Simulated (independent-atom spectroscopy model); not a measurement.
## ZrZnN₂: microprobe k-ratios

Material: ZrZnN₂, density 6.224 g/cm³ (from a DFT-relaxed cell). Simulated microprobe data: single-scattering Monte Carlo (8000 tracks, Dirac elastic cross sections, Joy-Luo stopping), k-ratios against notional pure-element standards, absorption on the way out, no fluorescence or Coster-Kronig feeding. H to Be give no line. Absorption of lines under 1 keV comes from tables that are poor there, so their k-ratios are uncertain by tens of per cent; lines near an edge of the matrix are ill-defined too.

Beam 15 keV at normal incidence, take-off angle 52.5°.

```csv
line,mass share (%),k-ratio,k / mass fraction,escaping fraction,mean depth (nm)
Zr Lα,49.4,0.416,0.84,0.78,270
Zn Kα,35.4,0.346,0.98,0.99,160
N Kα,15.2,0.0398,0.26,0.13,300
```

Run: 0.77 s of CPU time on 1 thread of Intel(R) Xeon(R) Processor @ 2.60GHz (shared host), peak memory 0.87 GiB. The time includes the standards where they had not yet been cached.
